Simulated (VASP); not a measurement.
## GaAgS2: equation of state with PBE

Crystal: GaAgS2.

```xyz
8
Lattice="4.0664 -4.0671 0.0000 4.0664 4.0671 0.0000 -4.0592 0.0000 5.1972" Properties=species:S:1:pos:R:3 pbc="T T T"
Ag    1.9734    3.0669    2.6300
Ag    4.0030   -3.0669    0.0314
Ga    1.9626   -1.0146    2.6312
Ga    3.9923    1.0146    0.0326
S     5.8726    1.1819    1.3245
S     0.0916   -0.8669    3.9387
S     3.8430   -1.1819    3.9232
S     2.1212    0.8669    1.3400
```

The cell comes from a database or a generator and needn't be the stable form of this composition.

```
Program                : VASP 6.6.1
Task                   : equation of state
Functional             : PBE
Potentials or basis    : VASP PAW PBE potentials, release 64 (Ag, Ga_d, S)
Cutoff                 : 520 eV
k mesh                 : 5 × 5 × 5
Occupations            : fermi-dirac, width 0.05 eV
Spin                   : no spin polarisation
Further INCAR settings : ALGO = Normal; EDIFF = 1e-07; NBANDS = 46
```

```yaml
Equilibrium_volume: 22.16 Å³/atom
Bulk_modulus_at_fixed_shape_and_positions: 63 GPa
Pressure_derivative_of_the_bulk_modulus: 4.7
```

Energy against volume, from the lowest point:
```tsv
volume (Å³/atom)	energy (meV/atom)
20.199	40.14
20.629	23.36
21.059	11.45
21.489	3.88
21.919	0.20
22.348	0.00
22.778	2.91
```

All runs of the series together: 31 min on 1 thread of Intel(R) Xeon(R) Platinum 8488C (Sapphire Rapids), on a shared host.

Caveat: the cell was scaled at fixed shape and fractional positions, which overstates the stiffness of a crystal with free parameters, most of all of layers and chains.
